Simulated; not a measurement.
# Does AlB3N4 in Pm form from AlN and BN?

Plane-wave DFT with scalar-relativistic PAW potentials, cutoff 420 eV, Γ-centred meshes chosen by cell and gap, Gaussian smearing with energies taken to zero width. Every cell was relaxed (cell and atoms) in a run of its own, within the symmetry of its start. Functional: PBEsol.

The ternary relaxed to Pm, 8 atoms in the computed cell, a = 4.402 Å, b = 2.679 Å, c = 4.729 Å, β = 90.3°; sites (symmetry × multiplicity) Al m × 1, B m × 1 + m × 1 + m × 1, N m × 1 + m × 1 + m × 1 + m × 1.

Total energies hold large constants for each element; a whole number of eV per atom of each element is taken off below, which cancels in a balanced reaction.

| compound | lowest structure computed | structures tried | V (Å³/atom) | gap on mesh (eV) | E (eV per formula unit, common shift removed) |
| --- | --- | --- | --- | --- | --- |
| AlB3N4 | Pm | 1 | 6.97 | 4.38 | -9.2504 |
| AlN | P6_3mc | 3 | 10.46 | 4.09 | -2.9583 |
| BN | F-43m | 6 | 5.86 | 4.30 | -2.8366 |

Question: Balance the reaction and work out its energy at 0 K.

Answer: The balance is AlN + 3 BN → AlB3N4. ΔE = 2.218 eV per formula unit, 277 meV/atom, and the volume changes by -0.5 %. This form of the ternary lies above these binaries, so at 0 K it is at best metastable, by at least this much, an amount that few known phases reach. Against the elements it is bound by 1.10 eV/atom, 4 times the size of this reaction energy: the binaries together are bound more strongly still, and stability is decided by the small difference. A lower form of a binary that wasn't tried would raise the value, and a lower form of the ternary would lower it.

Cost: 6 timed runs behind this needed 0.42 to 9.1 s of wall time each (median 3.1 s), on 1 to 8 threads of various AMD EPYC, Arm Neoverse and Intel Xeon processors (where recorded). Launch command of the longest: `dft run input.yaml --threads 4 --pin off --max-ram 8192MiB --backend cpu --events-out ev --progress --plain --runs-dir out`. Some hosts were shared, and the program was a development build.
